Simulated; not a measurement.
**From the elastic tensor of La3AlN to moduli and sound speeds**

The calculation used an electronic-structure code, DFT PBE, scalar-relativistic, plane waves, PAW. Plane waves to 420 eV; Γ-centred k mesh 8×8×8; Fermi-Dirac smearing of 0.15 eV. No spin polarisation.

Space group Pm-3m (No. 221), cubic, a = 5.097 Å. Around La lie 2 N at 2.55 Å, 4 Al at 3.60 Å and 8 La at 3.60 Å; Al is surrounded by 12 La at 3.60 Å; around N lie 6 La at 2.55 Å.

It was relaxed at this level from a Materials Project cell. In a metal, frequencies and elastic constants depend on the k mesh and the smearing, soft modes and shear constants most.

Relaxed-ion constants (GPa, on the Cartesian axes of the calculation):
```
129.2  34.0  34.0   0.0   0.0   0.0
 34.0 129.2  34.0   0.0   0.0   0.0
 34.0  34.0 129.2   0.0   0.0   0.0
  0.0   0.0   0.0  37.7   0.0   0.0
  0.0   0.0   0.0   0.0  37.7   0.0
  0.0   0.0   0.0   0.0   0.0  37.7
```

Density 5.740 g/cm³; 5 atoms in 132.42 Å³.

With S = C⁻¹: B_V = (C11+C22+C33+2(C12+C13+C23))/9, G_V = (C11+C22+C33−C12−C13−C23+3(C44+C55+C66))/15, 1/B_R = S11+S22+S33+2(S12+S13+S23), 15/G_R = 4(S11+S22+S33−S12−S13−S23)+3(S44+S55+S66); Hill is their mean. Then v_l = √((B+4G/3)/ρ), v_t = √(G/ρ), v_m = [(2/v_t³+1/v_l³)/3]^(−1/3) and Θ = (ħ/k_B)·v_m·(6π²n/V)^(1/3) for n atoms in the volume V; E = 9BG/(3B+G), ν = (3B−2G)/(2(3B+G)) and A^U = 5G_V/G_R + B_V/B_R − 6.

| Property | Result |
| --- | --- |
| Bulk modulus, Voigt / Reuss / Hill | 65.8 / 65.8 / 65.8 GPa |
| Shear modulus, Voigt / Reuss / Hill | 41.6 / 41.1 / 41.4 GPa |
| Young's modulus | 103 GPa |
| Poisson ratio | 0.240 |
| Pugh ratio B/G | 1.59 (under 1.75, the rule of thumb for brittle) |
| Universal anisotropy index | 0.07 |
| Longitudinal and transverse sound speeds | 4590 and 2685 m/s |
| Debye temperature from the mean sound speed | 297 K |

The PBE elastic-constant run behind this (5 atoms in its input) took 5.6 min on one thread of Intel Xeon at 2.5 GHz (Skylake/Cascade Lake), with a peak memory of 0.66 GiB. The command was `dft run input.yaml --threads 1 --pin off --max-ram 2560MiB --backend cpu --events-out ev --progress --plain --runs-dir out`. The host was shared, so the time is rough. The program was a development build.
